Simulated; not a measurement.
NiS:

```
Ni S
1.0
     3.42500    0.00000    0.00000
    -1.71250    2.96614    0.00000
     0.00000    0.00000    5.34000
Ni S
2 2
Direct
  0.00000 0.00000 0.50000
  0.00000 0.00000 0.00000
  0.66667 0.33333 0.75000
  0.33333 0.66667 0.25000
```

Base run:

| Item | Value |
| --- | --- |
| Program | unnamed code |
| Functional | PBE |
| Potentials or basis | built-in PAW |
| Cutoff | 420 eV (not typed: the program's choice for these potentials) |
| k mesh | 8 × 8 × 4 |
| Occupations | fermi-dirac, width 0.05 eV |
| Spin | collinear spin, ferromagnetic start |
| Starting moments | [1.0, 1.0, 0.0, 0.0] μB |
| Fixed moment | 2 μB |

Its results: pressure 0.7 GPa; site moments Ni +0.73; S +0.20 μB.

Problem. The run is repeated on the same cell with these changes: fixed moment from 2 μB to 3 μB; moments at the start from [1.0, 1.0, 0.0, 0.0] to [1.5, 1.5, 0.0, 0.0]. What comes out?

Solution. Pressure 4.0 GPa; site moments Ni +1.06; S +0.32 μB.

Caveats: the total moment is fixed, so each spin has its own Fermi level; the thresholds are loose for stress.

Run times: of two timed runs behind this (PBE single point; inputs of 4 atoms), the shorter needed 6 s of wall time and the longer 6.6 s, on 2 threads of Intel Xeon Platinum 8375C (Ice Lake). The hosts were shared with other jobs. The program was a development build.
